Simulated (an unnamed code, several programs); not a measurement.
Ta3O7F (Cmmm) from a database structure, relaxed with PBE in the unnamed code (plane waves, PAW): the symmetry is Cmmm (No. 65, orthorhombic); conventional cell a = 6.501 Å, b = 10.793 Å, c = 3.870 Å, 12.34 Å³ an atom. Ta is surrounded by 6 O at 1.93–2.01 Å; Ta is surrounded by 6 O at 1.94–2.09 Å and 1 F at 2.14 Å; O is surrounded by 3 Ta at 2.01–2.09 Å; O is surrounded by 2 Ta at 1.93 Å; O is surrounded by 2 Ta at 1.94 Å; F is surrounded by 2 Ta at 2.14 Å. The cell was then scaled with its shape and fractional coordinates held, which makes it stiffer than a relaxed compression. No spin polarisation and no zero-point or thermal motion.

```
V (Å³/atom)  E (meV/atom)
     11.603         37.88
     11.974          8.96
     12.344          0.00
     13.085         30.45
```

Task: Pass a cubic E = c₀ + c₁u + c₂u² + c₃u³, with u = V − 12.252 Å³, through these points.

Result: c₀ = 0.53, c₁ = -11.610, c₂ = 64.780, c₃ = -9.2665 (meV and Å³).

Task: Where is the minimum, and what bulk modulus follows?

Result: dE/du = 0 at u = +0.091, so V₀ = 12.34 Å³. B = V₀ d²E/dV² = 12.34 × (2c₂ + 6c₃u) = 12.34 × 124.478 = 1536 meV/Å³, and 1 meV/Å³ is 0.16022 GPa: 246 GPa. A third-order Birch-Murnaghan fit to all five points gives 12.34 Å³ and 244 GPa.

Task: Predict the energy and the pressure at the withheld volume, 12.714 Å³.

Result: With u = +0.462: E ≈ 8.08 meV and P = −dE/dV ≈ -6.78 GPa. The run gives 8.01 meV and, from its stress, -6.76 GPa.

Run times: 5 of the runs behind this (PBE single point; inputs of 11 atoms) took 6.3 to 7.6 s of wall time each (median 7 s), on 2 threads of Arm Neoverse V1. Launch command: `dft run input.yaml --threads 2 --pin off --max-ram 3686MiB --backend cpu --events-out ev --progress --plain --runs-dir out`. The hosts were shared with other jobs. The unnamed code was a development build.
